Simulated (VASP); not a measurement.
# TaP (I4_1md) in VASP: further runs

One crystal, TaP, is run at these levels: PBE, LDA; tasks: band structure, density of states.

Program: VASP 6.6.1. These are calculated values, not measurements. Logs are shortened: lines on timing, memory, paths and dates and some standing lists are left out, and cuts for length are marked.

## 1. The structure

Symmetry: I4_1md, No. 109, tetragonal system. Conventional cell: a = 3.312 Å, b = 3.312 Å, c = 11.278 Å, α = 90.00°, β = 90.00°, γ = 90.00°. Around Ta (site symmetry 2mm) lie 6 P at 2.51 to 2.52 Å. Around P (site symmetry 2mm) lie 6 Ta at 2.51 to 2.52 Å.

The cell is a database's computed one.

## 2. Band structure, PBE

Input file INCAR:

```
SYSTEM = TaP
PREC = Accurate
ENCUT = 520
EDIFF = 1E-6
ISMEAR = 1
SIGMA = 0.1
LREAL = .False.
LASPH = .True.
NELM = 80
ALGO = Fast
ISIF = 2
LWAVE = .False.
LCHARG = .False.
LMAXMIX = 4
GGA = PE
KPAR = 4
```

Input file KPOINTS:

```
regular mesh
0
Gamma
  16 16 16
  0 0 0
```

Input file POSCAR:

```
TaP                                     
1.0
   -1.6558481591      1.6558481591      5.6390150076
    1.6558481591     -1.6558481591      5.6390150076
    1.6558481591      1.6558481591     -5.6390150076
  Ta              P             
     2     2
Direct
     0.7493394396756050    0.2493394396756051    0.5000000000000000
     0.9993394396756050    0.9993394396756050    0.0000000000000000
     0.1666625503243930    0.6666625503243930    0.5000000000000000
     0.4166625503243930    0.4166625503243930    0.0000000000000000
```

Input file KPOINTS_OPT:

```
explicit points
188
Reciprocal
 0.0000000000  0.0000000000  0.0000000000 1
-0.0555555556  0.0555555556  0.0000000000 1
-0.1111111111  0.1111111111  0.0000000000 1
-0.1666666667  0.1666666667  0.0000000000 1
-0.2222222222  0.2222222222  0.0000000000 1
-0.2777777778  0.2777777778  0.0000000000 1
[... 180 lines left out ...]
-0.4682447100  0.5317552900 -0.0317552900 1
-0.5317552900  0.4682447100  0.0317552900 1
```

Potentials or basis: VASP PAW PBE potentials, release 64 (Ta_pv, P).

Run with:

```sh
cat potpaw_PBE.64/Ta_pv/POTCAR potpaw_PBE.64/P/POTCAR > POTCAR
mpirun -np 4 vasp_std > vasp.out
```

OUTCAR:

```text
SYSTEM = TaP
   PREC = Accurate
   ENCUT = 520
   EDIFF = 1E-6
   ISMEAR = 1
   LREAL = .False.
   LASPH = .True.
   NELM = 80
   ISIF = 2
   GGA = PE

 ion  position               nearest neighbor table
   1  0.749  0.249  0.500-   4 2.51   4 2.51   3 2.52   3 2.52   3 2.52   3 2.52   2 3.27   2 3.27
                             2 3.27   2 3.27
   2  0.999  0.999  0.000-   3 2.51   3 2.51   4 2.52   4 2.52   4 2.52   4 2.52   1 3.27   1 3.27
                             1 3.27   1 3.27
   3  0.167  0.667  0.500-   2 2.51   2 2.51   1 2.52   1 2.52   1 2.52   1 2.52
   4  0.417  0.417  0.000-   1 2.51   1 2.51   2 2.52   2 2.52   2 2.52   2 2.52

  LATTYP: Found a body centered tetragonal cell.
 ALAT       =     3.3116963182
 C/A-ratio  =     3.4055145556

  Lattice vectors:

 A1 = (  -1.6558481591,   1.6558481591,   5.6390150076)
 A2 = (   1.6558481591,  -1.6558481591,   5.6390150076)
 A3 = (   1.6558481591,   1.6558481591,  -5.6390150076)

Analysis of symmetry for initial positions (statically):
=====================================================================
 Subroutine PRICEL returns:
 Original cell was already a primitive cell.

 Routine SETGRP: Setting up the symmetry group for a
 body centered tetragonal supercell.

 Subroutine GETGRP returns: Found  8 space group operations
 (whereof  4 operations were pure point group operations)
 out of a pool of 16 trial point group operations.

The static configuration has the point symmetry C_2v.
 The point group associated with its full space group is C_4v.

Analysis of symmetry for dynamics (positions and initial velocities):
=====================================================================
 Subroutine PRICEL returns:
 Original cell was already a primitive cell.

 Routine SETGRP: Setting up the symmetry group for a
 body centered tetragonal supercell.

 Subroutine GETGRP returns: Found  8 space group operations
 (whereof  4 operations were pure point group operations)
 out of a pool of 16 trial point group operations.

The dynamic configuration has the point symmetry C_2v.
 The point group associated with its full space group is C_4v.

 Subroutine INISYM returns: Found  8 space group operations
 (whereof  4 operations are pure point group operations),
 and found     1 'primitive' translations

----------------------------------------------------------------------------------------

                                     Primitive cell

  volume of cell :      61.8450

  direct lattice vectors                    reciprocal lattice vectors
    -1.655848159  1.655848159  5.639015008     0.000000000  0.301960054  0.088667968
     1.655848159 -1.655848159  5.639015008     0.301960054  0.000000000  0.088667968
     1.655848159  1.655848159 -5.639015008     0.301960054  0.301960054  0.000000000

  length of vectors
     6.105911603  6.105911603  6.105911603     0.314709204  0.314709204  0.427036004

  position of ions in fractional coordinates (direct lattice)
     0.749339440  0.249339440  0.500000000
     0.999339440  0.999339440  0.000000000
     0.166662550  0.666662550  0.500000000
     0.416662550  0.416662550  0.000000000

  ion indices of the primitive-cell ions
   primitive index   ion index
                 1           1
                 2           2
                 3           3
                 4           4

----------------------------------------------------------------------------------------

 KPOINTS: regular mesh

Automatic generation of k-mesh.
 Grid dimensions read from file:
 generate k-points for:   16   16   16

 Generating k-lattice:

  Cartesian coordinates                     Fractional coordinates (reciprocal lattice)
     0.000000000  0.018872503  0.005541748     0.062500000  0.000000000  0.000000000
     0.018872503  0.000000000  0.005541748     0.000000000  0.062500000  0.000000000
     0.018872503  0.018872503  0.000000000     0.000000000  0.000000000  0.062500000

  Length of vectors
     0.019669325  0.019669325  0.026689750

  Shift w.r.t. Gamma in fractional coordinates (k-lattice)
[... 52 lines left out ...]
      1     -26.6390      2.00000
      2     -26.4929      2.00000
      3     -26.4828      2.00000
      4     -26.3424      2.00000
      5     -26.3319      2.00000
      6     -26.2819      2.00000
[... 12 lines left out ...]
     19      10.7713      0.00000
     20      11.0744      0.00000

 k-point     3 :       0.1250   -0.0000    0.0000
  band No.  band energies     occupation
      1     -26.6305      2.00000
      2     -26.5187      2.00000
      3     -26.4807      2.00000
      4     -26.3682      2.00000
      5     -26.3291      2.00000
      6     -26.2843      2.00000
[... 12 lines left out ...]
     19      10.4438      0.00000
     20      10.9481      0.00000

 k-point     4 :       0.1875   -0.0000    0.0000
  band No.  band energies     occupation
      1     -26.6220      2.00000
      2     -26.5526      2.00000
      3     -26.4775      2.00000
      4     -26.4048      2.00000
      5     -26.3249      2.00000
      6     -26.2901      2.00000
[... 12 lines left out ...]
     19      10.0205     -0.00000
     20      10.7384      0.00000

 k-point     5 :       0.2500   -0.0000    0.0000
  band No.  band energies     occupation
      1     -26.6341      2.00000
      2     -26.5702      2.00000
      3     -26.4738      2.00000
      4     -26.4452      2.00000
      5     -26.3199      2.00000
      6     -26.2993      2.00000
[... 12 lines left out ...]
     19       9.7880     -0.00000
     20      10.5460      0.00000
[... 353 lines left out ...]
      6     -26.2933      2.00000
[... 12 lines left out ...]
     19      10.0058     -0.00000
     20      10.8132      0.00000

 k-point    22 :      -0.1875    0.0625   -0.0000
  band No.  band energies     occupation
      1     -26.6229      2.00000
      2     -26.5518      2.00000
      3     -26.4862      2.00000
      4     -26.4043      2.00000
      5     -26.3346      2.00000
      6     -26.2855      2.00000
[... 12 lines left out ...]
     19      10.2030      0.00000
     20      10.9726      0.00000

 k-point    23 :      -0.1250    0.0625   -0.0000
  band No.  band energies     occupation
      1     -26.6306      2.00000
      2     -26.5178      2.00000
      3     -26.4895      2.00000
      4     -26.3676      2.00000
      5     -26.3386      2.00000
      6     -26.2813      2.00000
[... 12 lines left out ...]
     19      10.6010      0.00000
     20      11.0387      0.00000

 k-point    24 :      -0.0625    0.0625    0.0000
  band No.  band energies     occupation
      1     -26.6375      2.00000
      2     -26.4932      2.00000
      3     -26.4907      2.00000
      4     -26.3428      2.00000
      5     -26.3401      2.00000
      6     -26.2805      2.00000
[... 12 lines left out ...]
     19      10.8651      0.00000
     20      11.0059      0.00000

 [... further k-points ...]

------------------------ aborting loop because EDIFF is reached ----------------------------------------

  FORCE on cell =-STRESS in cart. coord.  units (eV):
  Direction    XX          YY          ZZ          XY          YZ          ZX
  --------------------------------------------------------------------------------------
  -------------------------------------------------------------------------------------
  Total        2.2876283      2.2876283      2.2307224      0.0000000      0.0000000      0.0000000
  in kB       59.2641133     59.2641133     57.7898870      0.0000000      0.0000000      0.0000000
  external PRESSURE =      58.7727046 kB  Pullay stress =       0.0000000 kB

 VOLUME and BASIS-vectors are now :
 -----------------------------------------------------------------------------
  energy-cutoff  :      520.00
  volume of cell :       61.84
      direct lattice vectors                 reciprocal lattice vectors
    -1.655848159  1.655848159  5.639015008     0.000000000  0.301960054  0.088667968
     1.655848159 -1.655848159  5.639015008     0.301960054  0.000000000  0.088667968
     1.655848159  1.655848159 -5.639015008     0.301960054  0.301960054  0.000000000

 POSITION                                       TOTAL-FORCE (eV/Angst)
 -----------------------------------------------------------------------------------
      0.00000      1.65585      2.81206         0.000000     -0.000000      0.005841
      0.00000      0.00000     11.27058        -0.000000      0.000000      0.005841
      1.65585     -0.00000      1.87963         0.000000      0.000000     -0.005841
      0.00000      0.00000      4.69913         0.000000      0.000000     -0.005841
 -----------------------------------------------------------------------------------
    total drift:                               -0.000000     -0.000000      0.000038

  FREE ENERGIE OF THE ION-ELECTRON SYSTEM (eV)
  ---------------------------------------------------
  free  energy   TOTEN  =       -38.1564788085 eV

  energy  without entropy=      -38.1565392561  energy(sigma->0) =      -38.15649896
```

It took 9.4 min on 4 MPI ranks of Intel Xeon Platinum 8259CL at 2.50GHz (Skylake/Cascade Lake), shared host; peak memory 0.81 GiB.

Results:

| Property | Result |
| --- | --- |
| Free energy | -38.1565 eV |
| Pressure | 5.9 GPa |
| Largest force | 0.006 eV/Å |
| Band gap along the path | none (metal or under the smearing width) |

Forces in eV/Å, atoms in the order of the input:
```
Ta   0.000  0.000  0.006
Ta   0.000  0.000  0.006
P    0.000  0.000 -0.006
P    0.000  0.000 -0.006
```

Stress tensor (GPa, compression positive):
```
5.93 0.00 0.00
0.00 5.93 0.00
0.00 0.00 5.78
```

Levels at the corners of the path, in eV from the Fermi level:
| point | band 12 | band 13 | band 14 | band 15 | band 16 | band 17 | band 18 | band 19 | band 20 |
| --- | --- | --- | --- | --- | --- | --- | --- | --- | --- |
| Γ | -2.56 | -2.53 | -1.98 | -1.64 | -1.64 | 1.04 | 2.04 | 2.68 | 3.33 |
| X | -5.20 | -3.26 | -3.26 | -1.01 | -1.01 | 3.55 | 3.55 | 3.74 | 3.74 |
| X | -5.20 | -3.26 | -3.26 | -1.01 | -1.01 | 3.55 | 3.55 | 3.74 | 3.74 |
| Y | -5.14 | -3.23 | -3.23 | -1.04 | -1.04 | 3.30 | 3.30 | 3.65 | 3.65 |
| Y | -5.14 | -3.23 | -3.23 | -1.04 | -1.04 | 3.30 | 3.30 | 3.65 | 3.65 |
| S | -3.56 | -2.57 | -2.57 | -1.85 | -0.15 | 0.12 | 2.02 | 2.60 | 3.07 |
| S | -3.56 | -2.57 | -2.57 | -1.85 | -0.15 | 0.12 | 2.02 | 2.60 | 3.07 |
| Γ | -2.56 | -2.53 | -1.98 | -1.64 | -1.64 | 1.04 | 2.04 | 2.68 | 3.34 |
| Γ | -2.56 | -2.53 | -1.98 | -1.64 | -1.64 | 1.04 | 2.04 | 2.68 | 3.31 |
| Z | -3.10 | -3.04 | -3.04 | -0.90 | -0.90 | 1.50 | 1.50 | 2.90 | 2.90 |
| Z | -3.10 | -3.04 | -3.04 | -0.90 | -0.90 | 1.50 | 1.50 | 2.90 | 2.90 |
| S1 | -3.56 | -2.57 | -2.57 | -1.85 | -0.15 | 0.12 | 2.02 | 2.60 | 3.07 |
| S1 | -3.56 | -2.57 | -2.57 | -1.85 | -0.15 | 0.12 | 2.02 | 2.60 | 3.07 |
| N | -3.60 | -2.60 | -2.37 | -1.75 | -0.23 | 0.13 | 1.56 | 2.65 | 3.10 |
| N | -3.60 | -2.60 | -2.37 | -1.75 | -0.23 | 0.13 | 1.56 | 2.65 | 3.10 |
| P | -5.13 | -3.29 | -3.29 | -1.00 | -1.00 | 3.56 | 3.56 | 3.75 | 3.75 |
| P | -5.13 | -3.29 | -3.29 | -1.00 | -1.00 | 3.56 | 3.56 | 3.75 | 3.75 |
| Y1 | -5.14 | -3.23 | -3.23 | -1.04 | -1.04 | 3.30 | 3.30 | 3.65 | 3.65 |
| Y1 | -5.14 | -3.23 | -3.23 | -1.04 | -1.04 | 3.30 | 3.30 | 3.65 | 3.65 |
| Z | -3.10 | -3.04 | -3.04 | -0.90 | -0.90 | 1.50 | 1.50 | 2.90 | 2.90 |
| X | -5.20 | -3.26 | -3.26 | -1.01 | -1.01 | 3.55 | 3.55 | 3.74 | 3.74 |
| P | -5.13 | -3.29 | -3.29 | -1.00 | -1.00 | 3.56 | 3.56 | 3.75 | 3.75 |

Caveat: spin-orbit coupling is left out, which moves the levels of the heavy elements.

[end of part 1 of 2]
